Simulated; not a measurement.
## Band structure of ThSi2Pt2

```xyz
5
Lattice="-2.1275 2.1275 4.8922 2.1275 -2.1275 4.8922 2.1275 2.1275 -4.8922" Properties=species:S:1:pos:R:3 pbc="T T T"
Th    0.0000    0.0000    0.0000
Si    0.0000    0.0000    3.6692
Si    0.0000    0.0000    6.1152
Pt    0.0000    2.1276    2.4461
Pt    2.1275    0.0000    2.4461
```

Atom numbers follow the list: Th1, Si2, Si3, Pt4, Pt5.

The geometry is COD entry 1538199, unchecked; take it as a test cell. Its inner coordinates are ideal values, not refined ones.

No spin–orbit coupling, which matters for the heavy atoms here.

Theory: DFT, PBE, all-electron LAPW, scalar-relativistic.

The runs use a Γ-centred 9×9×11 k mesh, Fermi–Dirac smearing of 0.03 eV, basis error target 0.5 meV/atom, no spin polarisation; this mesh doesn't keep the crystal's whole symmetry, which leaves small spurious terms.

Points in fractions of the reciprocal vectors of this cell: Γ (0, 0, 0), X (0, 0, 0.5), P (0.25, 0.25, 0.25), N (0, 0.5, 0), M (0.5, 0.5, -0.5), S (0.297, 0.703, -0.297), S0 (-0.297, 0.297, 0.297). The path joins them by straight lines in the order Γ–X–P–N–Γ–M–S–S0–Γ; legs that retrace an earlier one aren't tabulated. Energies are in eV from the Fermi level.

**Question.** Metal or insulator at this level of theory?

**Answer.** No gap opens: metallic or semimetallic.

**Question.** Tabulate bands 73 to 79, counted from the lowest band of the run, along the path.

**Answer.** 
| k (1/Å) | point | band 73 | band 74 | band 75 | band 76 | band 77 | band 78 | band 79 |
| --- | --- | --- | --- | --- | --- | --- | --- | --- |
| 0.00 | Γ | -2.25 | -2.25 | -1.44 | -1.16 | 0.38 | 0.38 | 1.21 |
| 0.26 |  | -2.73 | -1.66 | -1.42 | -0.80 | -0.15 | 0.80 | 1.70 |
| 0.52 |  | -2.81 | -1.31 | -1.28 | -0.68 | -0.40 | 1.52 | 2.03 |
| 0.78 |  | -2.93 | -1.86 | -1.19 | -0.69 | -0.39 | 1.39 | 1.76 |
| 1.04 | X | -3.11 | -2.13 | -1.27 | -0.71 | -0.70 | 1.50 | 1.55 |
| 1.12 |  | -3.11 | -2.09 | -1.30 | -0.71 | -0.70 | 1.52 | 1.56 |
| 1.20 |  | -3.11 | -1.99 | -1.39 | -0.70 | -0.70 | 1.57 | 1.58 |
| 1.28 |  | -3.05 | -1.85 | -1.52 | -0.70 | -0.70 | 1.59 | 1.66 |
| 1.37 | P | -3.02 | -1.68 | -1.68 | -0.70 | -0.70 | 1.60 | 1.75 |
| 1.55 |  | -3.04 | -1.80 | -1.40 | -0.60 | -0.49 | 1.52 | 1.73 |
| 1.73 |  | -3.27 | -2.03 | -0.87 | -0.11 | -0.04 | 1.45 | 1.75 |
| 1.92 |  | -3.34 | -2.18 | -0.70 | 0.36 | 0.81 | 1.44 | 1.81 |
| 2.10 | N | -3.24 | -2.23 | -0.80 | 0.59 | 1.42 | 1.45 | 1.82 |
| 2.30 |  | -3.20 | -2.15 | -0.70 | -0.05 | 1.06 | 1.25 | 2.08 |
| 2.51 |  | -2.99 | -2.08 | -0.90 | -0.51 | 0.35 | 0.77 | 1.98 |
| 2.71 |  | -2.51 | -2.21 | -1.34 | -0.79 | 0.23 | 0.47 | 1.51 |
| 2.91 | Γ | -2.25 | -2.25 | -1.44 | -1.16 | 0.38 | 0.38 | 1.21 |
| 3.07 |  | -2.13 | -2.13 | -1.16 | -1.11 | 0.56 | 0.56 | 1.21 |
| 3.23 |  | -1.82 | -1.56 | -1.16 | -0.45 | 0.98 | 0.98 | 1.24 |
| 3.39 |  | -1.49 | -1.16 | -0.69 | 0.12 | 1.28 | 1.43 | 1.43 |
| 3.55 | M | -1.34 | -1.16 | -0.13 | 0.33 | 1.31 | 1.63 | 1.63 |
| 3.70 |  | -1.88 | -0.72 | -0.07 | 0.52 | 1.21 | 1.52 | 1.56 |
| 3.85 |  | -2.48 | -0.49 | -0.31 | 0.89 | 0.92 | 1.44 | 1.70 |
| 4.00 |  | -3.06 | -0.74 | -0.52 | 0.38 | 1.26 | 1.68 | 1.81 |
| 4.15 | S | -3.59 | -1.02 | -0.61 | -0.22 | 1.48 | 1.54 | 2.02 |
| 4.32 |  | -3.47 | -1.71 | -0.71 | 0.17 | 1.40 | 1.62 | 1.83 |
| 4.50 |  | -3.24 | -2.23 | -0.80 | 0.59 | 1.42 | 1.45 | 1.82 |
| 4.67 |  | -3.47 | -1.71 | -0.71 | 0.17 | 1.40 | 1.62 | 1.83 |
| 4.85 | S0 | -3.59 | -1.02 | -0.61 | -0.22 | 1.48 | 1.54 | 2.02 |
| 5.07 |  | -3.50 | -1.18 | -1.07 | -0.61 | 0.86 | 1.57 | 2.17 |
| 5.29 |  | -3.11 | -1.78 | -1.32 | -0.36 | 0.11 | 0.99 | 2.10 |
| 5.51 |  | -2.69 | -2.17 | -1.43 | -0.67 | 0.10 | 0.49 | 1.60 |
| 5.73 | Γ | -2.25 | -2.25 | -1.44 | -1.16 | 0.38 | 0.38 | 1.21 |

Time and hardware: the run behind this (5 atoms in its input) took 4.4 min on 2 threads (processor not recorded). The program was a development build.
